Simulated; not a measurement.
Input file:

```yaml
crystal:
  lattice:
    - [3.2777822427, 0.0, 0.0]
    - [-1.6388911213, 2.8386426903, 0.0]
    - [0.0, 0.0, 12.7646430497]
  atoms:
    - { symbol: Mo, position: [0.0, 0.0, 0.5] }
    - { symbol: W, position: [0.3333333333, 0.6666666667, 0.0] }
    - { symbol: Se, position: [0.0, 0.0, 0.1320319427] }
    - { symbol: Se, position: [0.3333333333, 0.6666666667, 0.3688787007] }
    - { symbol: Se, position: [0.3333333333, 0.6666666667, 0.6311212993] }
    - { symbol: Se, position: [0.0, 0.0, 0.8679680573] }
basis:
  ecutwfc: 420
kpoints:
  mp_grid: { grid: [9, 9, 2] }
hamiltonian:
  xc: pbe
  dispersion: d3bj
scf:
  occupations: { method: gaussian, width: 0.02 }
output:
  forces: true
  stress: true
  eigenvalues: true
relax:
  adjacent_minimum: "off"
  f_tol: 0.005
  max_steps: 80
  cell: { stress_tol: 0.05 }
```

It can be run as
```bash
dft run input.yaml --threads 1 --pin off --backend cpu --events-out ev --progress --plain --runs-dir out  # memory cap (--max-ram) not shown
```

The calculation used DFT PBE+D3(BJ), scalar-relativistic, plane waves, PAW.

Abridged output:

```
Pseudopotentials: kind: paw
Pseudopotential: Mo, paw, valence charge 14, recommended cutoff 420 eV (normal)
Pseudopotential: W, paw, valence charge 14, recommended cutoff 420 eV (normal)
Pseudopotential: Se, paw, valence charge 16, recommended cutoff 420 eV (normal)
Functional definition: PBE
Crystal: 6 atoms, lattice volume = 118.768 Å³
Basis set: ecut = 420 eV, 2347 PW (Γ), exchange–correlation on 48×48×180 points (8 copies of the dense FFT grid, shifted against one another)
Bands: 56, of which v1, the nominal top of the filled ones, is band 46 counted from 1 (45 counted from 0)
Symmetry: 12 space group operations
Space group: P-6m2 (ITA 187), of the structure as read, at distance tolerance 4.9e-5 Å
k-points: 24 of 162 (time reversal used)
Initial density: superposition of atomic densities (neutral atoms: chi_scale 0, normalization atom), corrected by the library's trained network
Initial wavefunctions: pseudopotential atomic-orbital guess
Functional: x = pbe(κ = 0.804, μ = 0.21951497), c = pbe(β = 0.06672455)
SCF iter   1: F=—  HF=-37223.582416 eV  |F-HF|=—  |Δ(HF+E_count)|=         —  Δρ=4.85e-3  dr2=2.75e-2  ethr=1.77e-3  ⟨swp⟩=6.4  Hψ=4876  notcnv=0  defer=1
SCF iter   2: F=—  HF=-37223.589040 eV  |F-HF|=—  |Δ(HF+E_count)|=   6.62e-3  Δρ=2.86e-3  dr2=6.13e-3  ethr=2.99e-5  ⟨swp⟩=2.0  Hψ=2039  notcnv=0  defer=47
SCF iter   3: F=—  HF=-37223.591279 eV  |F-HF|=—  |Δ(HF+E_count)|=   2.24e-3  Δρ=1.47e-3  dr2=2.89e-3  ethr=6.66e-6  ⟨swp⟩=2.0  Hψ=1765  notcnv=0  defer=47
SCF iter   4: F=—  HF=-37223.591959 eV  |F-HF|=—  |Δ(HF+E_count)|=   6.80e-4  Δρ=2.10e-4  dr2=1.05e-4  ethr=3.14e-6  ⟨swp⟩=2.0  Hψ=1795  notcnv=0  defer=47
SCF iter   5: F=—  HF=-37223.591949 eV  |F-HF|=—  |Δ(HF+E_count)|=   9.33e-6  Δρ=1.23e-4  dr2=2.94e-5  ethr=1.14e-7  ⟨swp⟩=2.0  Hψ=2352  notcnv=0  defer=47
SCF iter   6: F=—  HF=-37223.591928 eV  |F-HF|=—  |Δ(HF+E_count)|=   2.16e-5  Δρ=4.54e-5  dr2=4.51e-6  ethr=3.19e-8  ⟨swp⟩=2.0  Hψ=2353  notcnv=0  defer=47
SCF iter   7: F=—  HF=-37223.591928 eV  |F-HF|=—  |Δ(HF+E_count)|=   2.44e-7  Δρ=1.90e-5  dr2=5.25e-7  ethr=4.90e-9  ⟨swp⟩=2.1  Hψ=1708  notcnv=0  defer=47
SCF iter   8: F=-37223.591928 eV  HF=-37223.591928 eV  |F-HF|=4.55e-8  |Δ(HF+E_count)|=   2.82e-7  Δρ=6.13e-6  dr2=4.60e-8  ethr=1.09e-10  ⟨swp⟩=9.0  Hψ=5369  notcnv=0
SCF 1 converged in 8 iterations: F = -37223.591928 eV  dr2 = 4.60e-8
relax step   1: F+E_penalty+E_count = -37223.59192844 eV  Δ(F+E_penalty+E_count) = +0.000e0 eV  max|allowed force component| = 4.265e-3 eV/Å  Δτ_max = 0.0000 Å  P = -0.013 GPa  Ω = 118.768 Å³  (8 SCF iters, dr2 threshold 1.00e-7 eV, accepted)
Initial density: handed on by an earlier stage of this run
Initial wavefunctions: pseudopotential atomic-orbital guess (no wavefunctions were taken with the density)
SCF iter   1: F=—  HF=-37223.591947 eV  |F-HF|=—  |Δ(HF+E_count)|=         —  Δρ=6.21e-6  dr2=4.68e-8  ethr=4.91e-8  ⟨swp⟩=3.7  Hψ=8624  notcnv=0
SCF iter   2: F=—  HF=-37223.591928 eV  |F-HF|=—  |Δ(HF+E_count)|=   1.87e-5  Δρ=4.01e-6  dr2=1.86e-8  ethr=5.09e-11  ⟨swp⟩=2.9  Hψ=2571  notcnv=0
SCF iter   3: F=—  HF=-37223.591928 eV  |F-HF|=—  |Δ(HF+E_count)|=   2.70e-8  Δρ=2.41e-6  dr2=1.57e-8  ethr=2.03e-11  ⟨swp⟩=2.0  Hψ=1763  notcnv=0
SCF iter   4: F=—  HF=-37223.591928 eV  |F-HF|=—  |Δ(HF+E_count)|=   3.26e-9  Δρ=5.42e-7  dr2=5.56e-10  ethr=1.71e-11  ⟨swp⟩=2.0  Hψ=1680  notcnv=0
SCF iter   5: F=—  HF=-37223.591928 eV  |F-HF|=—  |Δ(HF+E_count)|=  1.67e-10  Δρ=2.68e-7  dr2=1.18e-10  ethr=1.00e-12  ⟨swp⟩=2.1  Hψ=2254  notcnv=0
SCF iter   6: F=-37223.591928 eV  HF=-37223.591928 eV  |F-HF|=5.09e-11  |Δ(HF+E_count)|=  3.64e-11  Δρ=1.25e-7  dr2=5.88e-11  ethr=1.00e-12  ⟨swp⟩=4.1  Hψ=4566  notcnv=0
SCF 2 converged in 6 iterations: F = -37223.591928 eV  dr2 = 5.88e-11
SCF converged after 6 iterations
Free energy (F): -37223.591928 eV
Harris-Foulkes:  -37223.591928 eV  (|F-HF|=5.09e-11)
Internal energy: -37223.591928 eV  (E = F + TS)
E sigma→0 (E₀):  -37223.591928 eV
Fermi energy:    13.548973 eV
--- Per-component energies (eV) ---
  E_band       = -1621.090518
  E_kinetic    = 1370.350905
  E_local      = -11270.712280  (includes V_loc(G=0)·N_el)
  E_nonlocal   = -2237.706815
  E_hartree    = 5387.930034
  E_xc         = -870.071268
  E_vxc        = -864.427140  (∫ρ·V_xc dr)
  E_paw        = -19409.715279  (= ΣΔE_a)
  E_vpaw       = 605.547068  (= ΣTr[D̂ρ^β])
  E_aug_tail   = -0.002390  (compensation charges beyond the density's cutoff)
  E_ewald      = -10190.801069
  E_disp       = -2.863767  (pairwise vdW)
  E_smearing   =  0.000000  (= −TS)
--- Forces (eV/Å), atoms counted from 1 ---
  atom   1  Mo     0.00000000     0.00000000     0.00000000
  atom   2  W      0.00000000     0.00000000     0.00000000
  atom   3  Se     0.00000000     0.00000000    -0.00291851
  atom   4  Se     0.00000000     0.00000000     0.00424431
  atom   5  Se     0.00000000     0.00000000    -0.00424431
  atom   6  Se     0.00000000     0.00000000     0.00291851
--- Stress (GPa, compression-positive) ---
        0.002902       0.000000       0.000000
        0.000000       0.002902       0.000000
        0.000000       0.000000      -0.045578
  P = ⅓ Tr σ = -0.0133 GPa (-0.133 kbar)
--- Band table (eV; the first three rows and the last of 24) ---
  k-point 0: bands = ["-61.1151", "-48.1489", "-34.7603", "-34.7603", "-34.7600", "-34.7600", "-34.7300", "-34.7300", "-34.7295", "-34.7295", "-34.7245", "-34.7245", "-34.7236", "-34.7236", "-34.7106", "-34.7086", "-34.7033", "-34.7033", "-34.7022", "-34.7022", "-34.6924", "-34.6905", "-25.4090", "-25.2654", "-25.2654", "-22.3160", "-22.1147", "-22.1147", "-2.1207", "-1.6333", "-1.0366", "-0.4923", "6.1017", "7.5162", "9.4168", "10.5195", "10.5195", "10.5441", "10.5441", "11.5290", "11.5290", "11.6680", "11.6680", "11.8988", "12.2710", "13.0967", "15.5509", "15.5509", "15.7132", "15.7132", "15.8178", "15.8178", "16.0235", "16.0235", "17.9319", "18.7855"]
  k-point 1: bands = ["-61.1151", "-48.1489", "-34.7603", "-34.7603", "-34.7600", "-34.7600", "-34.7300", "-34.7300", "-34.7295", "-34.7295", "-34.7245", "-34.7245", "-34.7236", "-34.7236", "-34.7106", "-34.7086", "-34.7033", "-34.7033", "-34.7022", "-34.7022", "-34.6924", "-34.6905", "-25.4091", "-25.2654", "-25.2654", "-22.3160", "-22.1147", "-22.1147", "-2.0790", "-1.7515", "-0.7750", "-0.6836", "6.4021", "6.9513", "10.5147", "10.5256", "10.5256", "10.5375", "10.5375", "10.5970", "11.5374", "11.5374", "11.6597", "11.6597", "12.8480", "12.9674", "15.5398", "15.5398", "15.7189", "15.7189", "15.8735", "15.8735", "15.9720", "15.9720", "18.0933", "18.6972"]
  k-point 2: bands = ["-61.1138", "-48.1460", "-34.7603", "-34.7601", "-34.7598", "-34.7595", "-34.7299", "-34.7296", "-34.7295", "-34.7290", "-34.7246", "-34.7245", "-34.7238", "-34.7236", "-34.7104", "-34.7083", "-34.7034", "-34.7034", "-34.7025", "-34.7023", "-34.6922", "-34.6902", "-25.4032", "-25.2942", "-25.2721", "-22.3088", "-22.1475", "-22.1222", "-1.9347", "-1.4601", "-0.9288", "-0.4069", "6.3343", "7.7325", "9.2467", "9.9747", "10.1093", "10.6890", "10.7260", "10.8798", "11.2489", "11.3684", "11.5344", "11.9420", "12.3977", "12.7770", "15.1683", "15.2101", "15.4458", "15.5077", "15.5611", "15.7785", "15.8109", "16.1352", "18.8429", "19.6127"]
  k-point 23: bands = ["-61.1029", "-48.1208", "-34.7582", "-34.7574", "-34.7572", "-34.7571", "-34.7282", "-34.7270", "-34.7268", "-34.7267", "-34.7262", "-34.7254", "-34.7248", "-34.7241", "-34.7083", "-34.7060", "-34.7052", "-34.7043", "-34.7035", "-34.7032", "-34.6901", "-34.6878", "-25.4469", "-25.4203", "-25.3522", "-22.3226", "-22.2884", "-22.2468", "0.2980", "0.3769", "0.4200", "0.4810", "7.3517", "7.4536", "7.4788", "7.9495", "8.4077", "8.5861", "8.7381", "8.8090", "9.7872", "9.8612", "10.3747", "10.3888", "12.6160", "12.7803", "14.2211", "14.5267", "15.1132", "15.4803", "15.7510", "16.3268", "16.8756", "17.6309", "19.2494", "19.4153"]
--- Relaxed structure (1 steps of the walk, 1 accepted, 1 SCFs on fresh bases) ---
  F+E_penalty+E_count = -37223.59192845 eV   max|allowed force component| = 4.244e-3 eV/Å   (the final SCF, on the basis selected at the relaxed cell)
  cell:  # Å, volume = 118.7680 Å³
    - [3.27778224, 0.0, 0.0]
    - [-1.63889112, 2.83864269, 0.0]
    - [0.0, 0.0, 12.7646430497]
  atoms:
    - { symbol: Mo, position: [0.0, 0.0, 0.49999999] }
    - { symbol: W, position: [0.33333333, 0.66666666, 0.0] }
    - { symbol: Se, position: [0.0, 0.0, 0.13203194] }
    - { symbol: Se, position: [0.33333333, 0.66666666, 0.36887870] }
    - { symbol: Se, position: [0.33333333, 0.66666666, 0.63112129] }
    - { symbol: Se, position: [0.0, 0.0, 0.86796805] }
```

The relaxation met its thresholds.

Spin–orbit coupling is left out, which can shift energies with elements as heavy as these.

Cost: the PBE+D3(BJ) cell relaxation behind this (6 atoms in its input) took 61 s (wall time) on one thread (processor not recorded). The program was a development build.
